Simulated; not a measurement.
# What DFT gives for BiB3O6

```
CELL_PARAMETERS angstrom
3.55506 2.49444 0.00000
3.55506 -2.49444 0.00000
1.75087 0.00000 -6.26248
ATOMIC_POSITIONS crystal
B 0.70900 0.29100 0.50000
B 0.30800 0.19600 0.30600
B 0.80400 0.69200 0.69400
Bi 0.00000 0.00000 0.00000
O 0.39500 0.31300 0.45100
O 0.68700 0.60500 0.54900
O 0.49800 0.08600 0.12400
O 0.91400 0.50200 0.87600
O 0.79300 0.02300 0.68400
O 0.97700 0.20700 0.31600
```

Single point with PBEsol, no spin polarisation. Cutoff 420 eV, PAW datasets, 6×6×4 Γ-centred k mesh, cold filling (width 0.0542 eV).

**Forces.** The largest is on Bi4: 0.68 eV/Å, components (0.00, 0.68, 0.00). It makes 135° with the line to a nearest neighbour, O7 at 2.08 Å, pointing away from it.
**Band edges.** Within 0.7 eV of the edges, the states project mainly on O p (91 %) below the gap and on Bi p (66 %) and O p (15 %) above it.
**Charges.** Bader charges in e: Bi +1.97, B +2.35 to +2.39, O -1.59 to -1.42. In the mean B gives up most and O takes most.
**Electronic structure.** The gap is 3.96 eV, indirect (the least direct gap found is 4.45 eV).
**Formation energy.** -2.20 eV an atom against the elements' usual phases (free molecules for gases, crystals otherwise, with no correction for O₂ or N₂), so it is bound against them; other compounds may still compete. Relaxing would lower it.

Origin: a database entry at a rescaled volume. Caveats: no spin-orbit coupling, which can shift this gap by tenths of an eV.

Time and hardware: the run behind this (10 atoms in its input) took 1.8 min of wall time on one thread (processor not recorded). The program was a development build.
